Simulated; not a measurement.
ZrSe2: the effect of functional

The system is ZrSe2.

```
Zr Se
1.0
     3.79800    0.00000    0.00000
    -1.89900    3.28916    0.00000
     0.00000    0.00000    6.19200
Zr Se
1 2
Cartesian
  0.0000 0.0000 0.0000
  1.8990 1.0964 4.6440
  0.0000 2.1928 1.5480
```

Alike in all runs:

```yaml
Program: an electronic-structure code
Task: band structure
Potentials_or_basis: all-electron LAPW, scalar-relativistic
Basis_error_allowed: 0.002 eV/atom
k_mesh: 8 × 8 × 5
Occupations: fermi-dirac, width 0.05 eV
Spin: no spin polarisation
```

```csv
functional,cutoff,gap on the mesh (eV),pressure (GPa),largest force (eV/Å)
LDA,215 eV (chosen from the basis error),0.33,-3.1,0.08
PBEsol,216 eV (chosen from the basis error),?,?,?
r2SCAN,216 eV (chosen from the basis error),0.71,1.4,0.15
```

Problem. What does the run with functional PBEsol give?

Solution. gap on the mesh 0.36 eV; pressure -1.2 GPa; largest force 0.08 eV/Å.

Caveats: this functional lacks dispersion, which binds the layers, so the pressure and a relaxed spacing across them are unreliable (some runs).

A k mesh can miss the band edges.

Runs at the PBE level aren't shown here.

Wall-clock times with 3 atoms in the input: LDA band structure, 5.8 s; PBEsol band structure, 6 s; r2SCAN band structure, 7.1 s. They ran on 2 threads of AMD EPYC 9R45 (Zen 5). The times give a sense of scale, and aren't a controlled comparison. The hosts were shared, and the program was a development build.
